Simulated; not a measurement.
Crystal: LaGe3Rh.

```xyz
5
Lattice="-2.2161 2.2161 5.0507 2.2161 -2.2161 5.0507 2.2161 2.2161 -5.0507" Properties=species:S:1:pos:R:3 pbc="T T T"
La    0.0000    0.0000    5.8455
Rh    0.0000    0.0000    2.4130
Ge    0.0000    0.0000    0.0038
Ge    0.0000    2.2161    3.4539
Ge    2.2161    0.0000    3.4539
```

The cell is a database's computed one.

| Quantity | Value |
| --- | --- |
| Program | unnamed code |
| Task | relaxation of cell and atoms |
| Functional | PBEsol |
| Dispersion | D4 |
| Potentials or basis | built-in PAW |
| Cutoff | 420 eV (not typed: the program's choice for these potentials) |
| k mesh | 9 × 9 × 9 |
| Occupations | fermi-dirac, width 0.05 eV |
| Spin | no spin polarisation |

At the start: volume 19.84 Å³/atom.

Question: Where does the relaxation end?

Answer: It ends after 5 steps and the volume is 19.02 Å³/atom (-4.1 %); space group I4mm (No. 107, to 0.05 Å).

The path:
```csv
step,energy change (eV),largest force (eV/Å),volume (Å³)
1,0.0000,0.0818,99.22
2,-0.0472,0.0564,93.26
3,-0.0604,0.0215,95.24
4,-0.0606,0.0079,95.11
5,-0.0597,0.0080,95.11
```

Final structure:
```
La Rh Ge
1.0
    -2.18566    2.18566    4.97730
     2.18566   -2.18566    4.97730
     2.18566    2.18566   -4.97730
La Rh Ge
1 1 3
Direct
  0.58030 0.58030 0.00000
  0.23793 0.23793 0.00000
  0.99920 0.99920 0.00000
  0.84218 0.34218 0.50000
  0.34218 0.84218 0.50000
```

Caveat: the plane-wave basis is chosen anew once the cell has moved, so the energies of steps on either side of that aren't comparable; the PAW data sets come from PBE, with cores solved anew for the run's functional, which leaves a small shift of forces and pressure.

Timing: the PBEsol+D4 cell relaxation behind this (5 atoms in its input) took 50 s of wall time on 2 threads of Intel Xeon Platinum 8488C (Sapphire Rapids), with a peak memory of 0.65 GiB. Launch command: `dft run input.yaml --threads 2 --pin off --max-ram 5632MiB --backend cpu --events-out ev --progress --plain --runs-dir out`. The host was shared with other jobs. The program was a development build.
